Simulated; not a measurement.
A vibration from a frozen displacement in Li₂O

Theory: DFT r2SCAN, scalar-relativistic, plane waves, PAW. Cutoff 500 eV, Γ-centred 8×8×8 k-points, Gaussian smearing of 0.05 eV. No spin polarisation. Energies are free energies at this smearing, counted from the undisturbed cell; pressure is positive in compression.

Zero of the scan (as given, not relaxed at this level; it stands at -2.5 GPa):

```yaml
crystal:
  lattice:
    - [0.00000, 2.30950, 2.30950]
    - [2.30950, 0.00000, 2.30950]
    - [2.30950, 2.30950, 0.00000]
  atoms:
    - { symbol: Li, position: [0.25000, 0.25000, 0.25000] }
    - { symbol: Li, position: [0.75000, 0.75000, 0.75000] }
    - { symbol: O, position: [0.00000, 0.00000, 0.00000] }
```

Every Li atom is moved by x along the Cartesian unit vector (1.000, 0.000, 0.000); the cell and all other atoms stay fixed. The cell's volume is 24.64 Å³; the moved atoms weigh 13.880 u together and the others 15.999 u. Some rows repeat others by symmetry and weren't run.

| x (Å) | ΔE (meV/cell) | total force on the moved atoms along the move (eV/Å) | pressure (GPa) |
| --- | --- | --- | --- |
| -0.2000 | 102.15 | 1.0120 | -0.3858 |
| -0.1750 | 78.37 | 0.8898 | -0.8699 |
| -0.1500 | 57.68 | 0.7654 | -1.2923 |
| -0.1250 | 40.12 | 0.6398 | -1.6516 |
| -0.1000 | 25.70 | 0.5134 | -1.9468 |
| -0.0750 | 14.47 | 0.3852 | -2.1772 |
| -0.0500 | 6.44 | 0.2570 | -2.3421 |
| -0.0250 | 1.62 | 0.1290 | -2.4413 |
| 0.0000 | 0.00 | 0.0000 | -2.4746 |
| 0.0250 | 1.62 | -0.1290 | -2.4413 |
| 0.0500 | 6.44 | -0.2570 | -2.3421 |
| 0.0750 | 14.47 | -0.3852 | -2.1772 |
| 0.1000 | 25.70 | -0.5134 | -1.9468 |
| 0.1250 | 40.12 | -0.6398 | -1.6516 |
| 0.1500 | 57.68 | -0.7654 | -1.2923 |
| 0.1750 | 78.37 | -0.8898 | -0.8699 |
| 0.2000 | 102.15 | -1.0120 | -0.3858 |

Q: What frequency belongs to this motion?

A: The force constant is k = −dF/dx = 5.160 eV/Å², from the parabola through x = -0.0250, 0 and 0.0250. In every cell the moved atoms swing against the rest, so the mass is μ = m₁m₂/(m₁ + m₂) = 7.432 u, and ν̃ = 521.5 cm⁻¹ × √(|k|/μ) = 435 cm⁻¹, at this cell's pressure of -2.5 GPa. To first order in x, and within 1 %, the force on every atom lies along the move and, within each of the two groups, in proportion to the atom's mass, so this is itself a mode at the zone centre of this cell, taken without macroscopic field (the transverse frequency in a polar insulator).

Q: How far does the harmonic law reach?

A: At x = -0.200 Å, kx²/2 = 103.20 meV against the computed 102.15 meV (-1.0 %): the well is still close to harmonic there.

Q: The pressure changes with x². What does that say about the frequency under compression?

A: With E = k(V)x²/2, k ∝ V^(−2γ) and x scaling with the cell as V^(1/3), P − P0 = −∂E/∂V = (2γ − 2/3) ΔE/V. At x = 0.0500 Å, V(P − P0) = 24.64 × 0.13246 / 160.2 eV = 20.37 meV and ΔE = 6.44 meV, so γ = 1/3 + V(P − P0)/(2ΔE) = 1.91. This is the Grüneisen parameter of the motion under uniform scaling of the cell: shrinking the cell evenly by 1 % in volume raises the frequency by about 1.91 %.

Time and hardware: 9 of the runs behind this (r2SCAN single point; inputs of 3 atoms) took 1.5 to 4.1 s of wall time each (median 3.2 s), on one thread of Arm Neoverse V1. Launch command: `dft run input.yaml --threads 1 --pin off --max-ram 2560MiB --backend cpu --events-out ev --progress --plain --runs-dir out`. The hosts were shared, and the program was a development build.
